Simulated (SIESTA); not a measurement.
TiGa:

```
Ga Ti
1.0
     2.79596    0.00000    0.00000
     0.00000    2.79596    0.00000
     0.00000    0.00000    3.95289
Ga Ti
1 1
Direct
  0.00000 0.00000 0.00000
  0.50000 0.50000 0.50000
```

The cell comes from a database or a generator and needn't be the stable form of this composition.

```yaml
Program: SIESTA 5.4.2
Task: single point
Functional: PBE
Potentials_or_basis: PseudoDojo 0.4 standard (PBE files)
Basis: DZP (energy shift 0.002 Ry; radii capped at 9.5 bohr)
Grid_cutoff: 800 Ry
Energy_shift: 0.002 Ry
k_mesh: 9 × 9 × 7
Occupations: fermi-dirac, width 0.05 eV
Spin: no spin polarisation
```

On this cell: pressure 3.3 GPa; largest force under 0.003 eV/Å; band gap on the k mesh none (metal or under the smearing width).

The same run follows on a disturbed copy (atoms moved at random, drawn with an rms of 0.05 Å):

```
Ga Ti
1.0
     2.79596    0.00000    0.00000
     0.00000    2.79596    0.00000
     0.00000    0.00000    3.95289
Ga Ti
1 1
Direct
  0.99424 0.00648 0.99819
  0.50032 0.51625 0.50440
```

Q: What does the disturbed cell give?

A: The energy (extrapolated to zero smearing) moves by +2.3 meV/atom; pressure 3.3 GPa; largest force 0.242 eV/Å; band gap on the k mesh none (metal or under the smearing width).

Forces on the atoms (eV/Å):
```
Ga   0.073  0.117  0.198
Ti  -0.073 -0.117 -0.198
```

Stress tensor (GPa, compression positive):
```
 3.40  0.02  0.01
 0.02  3.38 -0.03
 0.01 -0.03  3.04
```

Caveats: semicore shells carry a single zeta, which can move pressures by several GPa and volumes by a few percent; the basis of atomic orbitals isn't converged, which shifts pressures, moduli and gaps.

Of two timed runs behind this (PBE single point; inputs of 2 atoms), the shorter took 2.6 min of wall time and the longer 2.8 min, on one thread of Arm Neoverse V1. Launch command: `siesta < TiGa.fdf > TiGa.out 2>&1`. The hosts were shared, so the times are rough.
